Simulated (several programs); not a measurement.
# PbI2 (P-3m1) from semi-empirical methods to plane-wave DFT

Measured values to be reproduced:
- band gap: 2.32 eV (direct band gap; a printed reference work on physical and electronic properties of compound semiconductors)

PbI2 (started from an entry of an open crystallographic database), relaxed with r2SCAN+rVV10 in the unnamed code, was computed with several methods. Space group P-3m1 (No. 164), trigonal; conventional cell a = 4.566 Å, c = 7.041 Å, 42.37 Å³ an atom. Pb has 6 I at 3.24 Å; I has 3 Pb at 3.24 Å. (Simulation; spin polarisation is off.)

```cif
data_structure
_symmetry_space_group_name_H-M 'P-3m1'
_symmetry_Int_Tables_number 164
_cell_length_a 4.5657
_cell_length_b 4.5657
_cell_length_c 7.0411
_cell_angle_alpha 90.000
_cell_angle_beta 90.000
_cell_angle_gamma 120.000
_cell_volume 127.11
loop_
_atom_site_label
_atom_site_type_symbol
_atom_site_symmetry_multiplicity
_atom_site_Wyckoff_symbol
_atom_site_fract_x
_atom_site_fract_y
_atom_site_fract_z
_atom_site_occupancy
Pb1 Pb 1 a 0.00000 0.00000 0.00000 1
I1 I 2 d 0.33333 0.66667 0.26678 1
```

Gaps and times are for a single point on this cell; volume and bulk modulus come from each method's own relaxation or energy curve at fixed shape, which is too stiff where a cell has free coordinates or axes. Times are rough, from shared hosts (Arm Neoverse N1; Arm Neoverse V2; NVIDIA H100 80GB HBM3), and each method has its own mesh and cell size. A double dagger marks a value from a curve with shape and coordinates held. A star marks a curve whose lowest point is an end point. PM6 (MOPAC), PM7 (MOPAC), GFN1-xTB (tblite), GFN2-xTB (tblite) treat a cluster of cells at its zone centre, which samples few k points: where these miss a band edge, the gap comes out too large for that reason alone. Gaps from k meshes are read at a limited set of points (mesh, symmetry points, PBE's band edges), so each method's own least gap may be somewhat smaller. xTB and the PM methods were fitted mostly to molecules, and can miss a solid's gap by electronvolts. Minimal bases can be far off for gaps. Times of the plane-wave ladder aren't listed, since it ran on unlike processors and cards. Curves at held shape can't give the bulk modulus of a layered or molecular crystal, so none is listed. GLLB-SC's gap includes the derivative discontinuity. G0W0 is at finite bands, cutoff and mesh. d marks a direct gap, i an indirect one (no mark: not told apart), a dash a value that wasn't computed or didn't pass its checks.

```tsv
method	kind	gap (eV)	own volume (Å³/atom)	bulk modulus (GPa)	atoms computed	processor time
PBE-D3(BJ)	semilocal	–	41.73	–	3	–
r2SCAN+rVV10	semilocal	–	42.37	–	3	–
PBE-D4	semilocal	–	41.65	–	3	–
light PBE (260 eV and a coarse mesh)	light plane-wave	2.24 d	–	–	3	1.2 s
GFN1-xTB (tblite)	tight binding	3.00	39.35‡	–	cluster	–
GFN2-xTB (tblite)	tight binding	4.68	38.33*‡	–	cluster	–
PBE/single zeta (GPAW)	small basis	2.08 d	–	–	3	–
PBE/SZV (CP2K)	small basis	2.37 d	46.99*‡	–	3	–
PBE	semilocal	2.23 d	–	–	3	–
PM6 (MOPAC)	semi-empirical	4.90	–	–	cluster	–
LDA	semilocal	2.05 d	–	–	3	–
PM7 (MOPAC)	semi-empirical	6.64	–	–	cluster	–
PBE/DZVP (CP2K)	small basis	2.21 d	44.44‡	–	3	–
r2SCAN	semilocal	2.62 d	–	–	3	–
G0W0@r2SCAN (180 eV screening cutoff)	many-body	3.45	–	–	3	–
GLLB-SC (GPAW)	model potential	3.72	–	–	3	–
PBE+SOC	semilocal	1.43 d	–	–	3	–
G0W0@HSE06 (180 eV screening cutoff)	many-body	3.55	–	–	3	–
G0W0@PBE (260 eV screening cutoff)	many-body	3.26	–	–	3	–
G0W0@PBE0 (180 eV screening cutoff)	many-body	3.75	–	–	3	–
PBE0	hybrid	3.57 d	–	–	3	–
HSE06	hybrid	2.93 d	–	–	3	–
G0W0@LDA (140 eV screening cutoff)	many-body	3.10	–	–	3	–
```

Against HSE06 (2.93 eV) and with closed or daggered gaps left aside, the nearest gap at the points sampled is that of GFN1-xTB (tblite) (+0.07 eV) and the farthest that of PM7 (MOPAC) (+3.71 eV). HSE06 is only a yardstick of convenience, and nearness to it can be luck.

Comparison with experiment:
- Band gap, measured 2.32 eV: light PBE (260 eV and a coarse mesh) -0.08 eV, GFN1-xTB (tblite) +0.68 eV, GFN2-xTB (tblite) +2.36 eV, PBE/single zeta (GPAW) -0.24 eV, PBE/SZV (CP2K) +0.05 eV, PBE -0.09 eV, PM6 (MOPAC) +2.58 eV, LDA -0.27 eV, PM7 (MOPAC) +4.32 eV, PBE/DZVP (CP2K) -0.11 eV, r2SCAN +0.30 eV, G0W0@r2SCAN (180 eV screening cutoff) +1.13 eV, GLLB-SC (GPAW) +1.40 eV, PBE+SOC -0.89 eV, G0W0@HSE06 (180 eV screening cutoff) +1.23 eV, G0W0@PBE (260 eV screening cutoff) +0.94 eV, G0W0@PBE0 (180 eV screening cutoff) +1.43 eV, PBE0 +1.25 eV, HSE06 +0.61 eV, G0W0@LDA (140 eV screening cutoff) +0.78 eV.
The calculations are for a static lattice; samples hold vibrations, temperature and, in optical gaps, excitons. A measured value is shown where most reports agree with it, and only for the quantities listed.

Only the rows marked +SOC include spin-orbit coupling.
